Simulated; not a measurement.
ZrNBr (R-3m) from a database of computed structures, relaxed with r2SCAN+rVV10, was run under altered settings. All numbers are computed, without spin polarisation but where a row says otherwise.

```
Zr Br N
1.0
     1.82061    1.05113    9.77935
    -1.82061    1.05113    9.77935
     0.00000   -2.10226    9.77935
Zr Br N
2 2 2
Direct
  0.87761 0.87761 0.87761
  0.12239 0.12239 0.12239
  0.61163 0.61163 0.61163
  0.38837 0.38837 0.38837
  0.80392 0.80392 0.80392
  0.19608 0.19608 0.19608
```

The base run's other keys:
```yaml
kpoints:
  mp_grid: { grid: [6, 6, 6] }
hamiltonian:
  xc: pbe
scf:
  occupations: { method: fixed }
  n_extra_bands: 5
```

It takes 7 iterations with 2163 plane waves at 420 eV and 32 k points, and leaves a mean stress of +2.25 GPa. The gap over this mesh is 1.459 eV. It ran on 4 threads of Arm Neoverse N1, with other jobs on the host.

Outcomes, with energy and stress as changes against the base:
```csv
setting,outcome,ΔF (meV/atom),Δ mean stress (GPa),gap on the mesh (eV),iterations,wall time
scf.occupations: methfessel_paxton 0.2,converged,0.0,0.00,1.459,7,3.1 s
scf.occupations: gaussian 0.2,converged,0.0,0.00,1.459,7,3.1 s
"kpoints.mp_grid.grid: [2, 2, 2]",converged,+223,+4.05,2.343,7,0.76 s
scf.mixing.beta: 0.05,converged,0.0,0.00,1.459,10,3.5 s
accuracy: high,converged,0.0,0.00,1.459,10,4 s
basis.ecutwfc: 250,"converged, warned",+467,-0.87,1.452,8,1.7 s
scf.occupations: methfessel_paxton 0.05,converged,0.0,0.00,1.459,7,3.1 s
scf.n_extra_bands: 0,converged,0.0,0.00,1.459,7,2.7 s
scf.n_extra_bands: 1,converged,0.0,0.00,1.459,7,2.8 s
scf.occupations: fermi_dirac 0.2,converged,-0.2,0.00,1.461,7,3.1 s
basis.ecutrho_ratio: 8,converged,0.0,0.00,1.459,7,3.3 s
scf.convergence.dr2_threshold: 1.0,"converged, warned",0.0,0.0,1.459,6,3.4 s
```
A dash marks a value that wasn't obtained or can't be compared. Stress is positive in compression. The base took 3.1 s.

- kpoints.mp_grid.grid: [2, 2, 2]. The free energy moves by +223 meV an atom, the mean stress by +4.05 GPa and the gap on the mesh by +0.884 eV (to 2.343). The gap changes mostly because other points are sampled; a mesh that misses a band edge overestimates it. The mesh is too coarse.
- basis.ecutwfc: 250. 1015 plane waves in place of 2163. The free energy moves by +467 meV an atom, the mean stress by -0.87 GPa and the gap on the mesh by -0.007 eV (to 1.452). The basis is too small: these are errors of the cutoff. Warned: cutoff below recommended.
- scf.convergence.dr2_threshold: 1.0. It converges in 6 iterations against the base's 7. Even so loose a threshold leaves the results unchanged here, which can't be counted on. Warned: force scf threshold loose, stress scf threshold loose.

Within 1 meV an atom, 0.1 GPa and 0.005 eV of the base stay: scf.occupations: methfessel_paxton 0.2; scf.occupations: gaussian 0.2; scf.mixing.beta: 0.05; accuracy: high; scf.occupations: methfessel_paxton 0.05; scf.n_extra_bands: 0; scf.n_extra_bands: 1; scf.occupations: fermi_dirac 0.2; basis.ecutrho_ratio: 8; scf.convergence.dr2_threshold: 1.0.

Spin-orbit coupling is left out.
